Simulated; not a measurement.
Runs of the program on YSi. It takes space group Cmcm (No. 63, orthorhombic). The conventional cell has a = 4.287 Å, b = 10.568 Å, c = 3.834 Å, α = 90.00°, β = 90.00°, γ = 90.00°. Around Y (site symmetry m2m) lie 7 Si at 2.96 to 3.13 Å. Si (site symmetry m2m) has 2 Si at 2.49 Å as nearest neighbours. The cell is a database's computed one.

```csv
task,level,spin,cell,k mesh,points for each segment of the path,gap on the mesh (eV),pressure (GPa),relaxed volume (Å³/atom),largest force (eV/Å)
relaxation of cell and atoms,revPBE,off,relaxed,7 × 7 × 7,-,-,0.0,(b),-
band structure,PBEsol,"SOC, no magnetisation",as given,5 × 5 × 5,14,none,(a),-,0.08
band structure,RPBE,off,as given,7 × 7 × 7,14,none,1.9,-,0.05
band structure,revPBE,off,as given,7 × 7 × 7,14,none,1.4,-,0.05
relaxation of cell and atoms,RPBE,off,relaxed,7 × 7 × 7,-,none,0.0,22.18,-
```

Alike in all rows: potentials or basis built-in PAW; cutoff (eV) 420; smearing fermi-dirac 0.05 eV.

Problem. Estimate the missing entries.

Solution. (a) -2.7; (b) 22.05.

Caveats: the PAW data sets come from PBE, with cores solved anew for the run's functional, which leaves a small shift of forces and pressure; the plane-wave basis is chosen anew once the cell has moved, so the energies of steps on either side of that aren't comparable (some runs).

A k mesh can miss the band edges, and rows without SOC leave out spin-orbit coupling on Y.

A gap of «none» marks a metal or a gap under the smearing width.

Wall time of the runs with 4 atoms in the input: RPBE band structure, 4.8 s; revPBE band structure, 6 s; revPBE cell relaxation, 10 s; RPBE cell relaxation, 12 s; PBEsol band structure with spin-orbit coupling, 44 s. They ran on 2 threads of Intel Xeon Platinum 8488C (Sapphire Rapids). This isn't a like-for-like benchmark. The hosts were shared with other jobs. The program was a development build.
